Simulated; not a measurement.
Input file:

```yaml
crystal:
  lattice:
    - [3.5233986928, 0.0, 0.0]
    - [0.0, 3.5233986928, 0.0]
    - [0.0, 0.0, 3.5233986928]
  atoms:
    - { symbol: Tl, position: [0.5, 0.5, 0.5] }
    - { symbol: S, position: [0.0, 0.0, 0.0] }
basis:
  ecutwfc: 420
kpoints:
  mp_grid: { grid: [12, 12, 12] }
hamiltonian:
  xc: pbesol
scf:
  occupations: { method: gaussian, width: 0.1 }
output:
  forces: true
  stress: true
  eigenvalues: true
```

Launched with
```bash
dft run input.yaml --threads 1 --pin off --max-ram 1331MiB --backend cpu --events-out ev --progress --plain --runs-dir out
```

Theory: DFT PBEsol, scalar-relativistic, plane waves, PAW.

From the run's log, abridged:

```
Pseudopotentials: kind: paw
Pseudopotential: Tl, paw, valence charge 13, recommended cutoff 420 eV (normal)
Pseudopotential: S, paw, valence charge 6, recommended cutoff 420 eV (normal)
Functional definition: PBEsol
Crystal: 2 atoms, lattice volume = 43.741 Å³
Basis set: ecut = 420 eV, 847 PW (Γ), exchange–correlation on 48×48×48 points (8 copies of the dense FFT grid, shifted against one another)
Bands: 14, of which v1, the nominal top of the filled ones, is band 10 counted from 1 (9 counted from 0)
Symmetry: 48 space group operations
Space group: Pm-3m (ITA 221), of the structure as read, at distance tolerance 3.5e-5 Å
k-points: 84 of 1728
Initial density: superposition of atomic densities (neutral atoms: chi_scale 0, normalization atom), corrected by the library's trained network
Initial wavefunctions: pseudopotential atomic-orbital guess
Functional: x = pbesol(κ = 0.804, μ = 0.12345679), c = pbesol(β = 0.046)
SCF iter   1: F=—  HF=-12180.616373 eV  |F-HF|=—  |Δ(HF+E_count)|=         —  Δρ=3.72e-3  dr2=8.62e-3  ethr=1.77e-3  ⟨swp⟩=5.4  Hψ=6611  notcnv=0
SCF iter   2: F=—  HF=-12180.613492 eV  |F-HF|=—  |Δ(HF+E_count)|=   2.88e-3  Δρ=2.63e-3  dr2=4.72e-3  ethr=4.53e-5  ⟨swp⟩=1.3  Hψ=1980  notcnv=0
SCF iter   3: F=—  HF=-12180.612229 eV  |F-HF|=—  |Δ(HF+E_count)|=   1.26e-3  Δρ=4.53e-4  dr2=6.98e-5  ethr=2.49e-5  ⟨swp⟩=2.0  Hψ=1957  notcnv=0
SCF iter   4: F=—  HF=-12180.612299 eV  |F-HF|=—  |Δ(HF+E_count)|=   7.06e-5  Δρ=8.29e-5  dr2=2.12e-6  ethr=3.67e-7  ⟨swp⟩=2.0  Hψ=1845  notcnv=0
SCF iter   5: F=—  HF=-12180.612300 eV  |F-HF|=—  |Δ(HF+E_count)|=   7.24e-7  Δρ=2.30e-5  dr2=2.91e-7  ethr=1.12e-8  ⟨swp⟩=2.0  Hψ=1842  notcnv=0
SCF iter   6: F=-12180.612300 eV  HF=-12180.612300 eV  |F-HF|=1.96e-10  |Δ(HF+E_count)|=   9.71e-8  Δρ=3.25e-6  dr2=4.43e-9  ethr=5.26e-10  ⟨swp⟩=5.5  Hψ=5089  notcnv=0
SCF 1 converged in 6 iterations: F = -12180.612300 eV  dr2 = 4.43e-9
SCF converged after 6 iterations
Free energy (F): -12180.612300 eV
Harris-Foulkes:  -12180.612300 eV  (|F-HF|=1.96e-10)
Internal energy: -12180.605766 eV  (E = F + TS)
E sigma→0 (E₀):  -12180.609033 eV
Entropy (-TS):   -0.006534 eV (-3.267 meV/atom)
Fermi energy:    8.943649 eV
--- Per-component energies (eV) ---
  E_band       = 23.622516
  E_kinetic    = 439.932806
  E_local      = -940.686928  (includes V_loc(G=0)·N_el)
  E_nonlocal   = 348.880583
  E_hartree    = 342.301405
  E_xc         = -323.810557
  E_vxc        = -228.212079  (∫ρ·V_xc dr)
  E_paw        = -10603.132439  (= ΣΔE_a)
  E_vpaw       = -280.896082  (= ΣTr[D̂ρ^β])
  E_aug_tail   = 0.000036  (compensation charges beyond the density's cutoff)
  E_ewald      = -1444.190887
  E_core_change = 0.100214  (= ΣΔE_core)
  E_smearing   = -0.006534  (= −TS)
--- Forces (eV/Å), atoms counted from 1 ---
  atom   1  Tl     0.00000000     0.00000000     0.00000000
  atom   2  S      0.00000000     0.00000000     0.00000000
--- Stress (GPa, compression-positive) ---
       -0.489474       0.000000       0.000000
        0.000000      -0.489474       0.000000
        0.000000       0.000000      -0.489474
  P = ⅓ Tr σ = -0.4895 GPa (-4.895 kbar)
--- Band table (eV; the first three rows and the last of 84) ---
  k-point 0: bands = ["-4.1083", "-1.7910", "-1.7910", "-1.2972", "-1.2972", "-1.2972", "4.9894", "7.7709", "7.7709", "7.7709", "15.5895", "15.5895", "18.5890", "18.5890"]
  k-point 1: bands = ["-4.0508", "-1.7882", "-1.7684", "-1.3107", "-1.3107", "-1.2959", "4.7185", "7.8358", "7.8358", "7.9262", "15.6149", "15.6771", "18.2838", "18.2838"]
  k-point 2: bands = ["-3.8845", "-1.7804", "-1.7080", "-1.3471", "-1.3471", "-1.2923", "4.0741", "8.0201", "8.0201", "8.2903", "15.4314", "15.6881", "17.5463", "17.5463"]
  k-point 83: bands = ["-1.8044", "-1.7610", "-1.7610", "-1.7610", "-1.1201", "-1.1201", "7.0419", "7.0652", "7.0652", "7.0652", "10.0946", "10.0946", "10.0946", "24.9062"]
```

The calculation finished and met its thresholds.

Spin–orbit coupling is left out, which can shift energies with elements as heavy as these. Spin polarisation was left out, and a magnetic state may lie lower.

Timing: the PBEsol single point behind this (2 atoms in its input) needed 4.5 s on one thread (processor not recorded). The program was a development build.
